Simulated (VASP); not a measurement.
**ScH: single point with PBE**

Crystal: ScH.

```
CELL_PARAMETERS angstrom
0.00000 2.27155 2.27155
2.27155 0.00000 2.27155
2.27155 2.27155 0.00000
ATOMIC_POSITIONS crystal
Sc 0.00000 0.00000 0.00000
H 0.50000 0.50000 0.50000
```

The cell comes from a database or a generator and needn't be the stable form of this composition.

The cell isn't the ideal one: Fe -> Sc on all its sites, cell and atoms relaxed.

```
Program             : VASP 6.6.1
Task                : single point
Functional          : PBE
Potentials or basis : VASP PAW PBE potentials, release 64 (Sc_sv, H)
Cutoff              : 520 eV
k mesh              : 8 × 8 × 8
Occupations         : gaussian, width 0.1 eV
Spin                : no spin polarisation
```

```yaml
Pressure: 0.2 GPa
Band_gap_on_the_k_mesh: none (metal or under the smearing width)
```

Levels at points of the mesh, in eV from the Fermi level:
```
           k point  band 3  band 4  band 5  band 6  band 7  band 8  band 9  band 10
(0.00, 0.00, 0.00)  -27.75  -27.75   -8.57    1.38    1.38    1.38    2.87     2.87
(0.50, 0.00, 0.00)  -27.81  -27.81   -4.92   -2.52    1.01    1.01    3.89     3.89
(0.50, 0.50, 0.00)  -27.92  -27.92   -6.11   -1.06    1.16    3.88    4.20     4.20
```

It took 6.2 s on 1 thread of AMD EPYC 9R45 96-Core Processor (Zen 5), with other jobs on the host, peak memory 0.11 GiB.
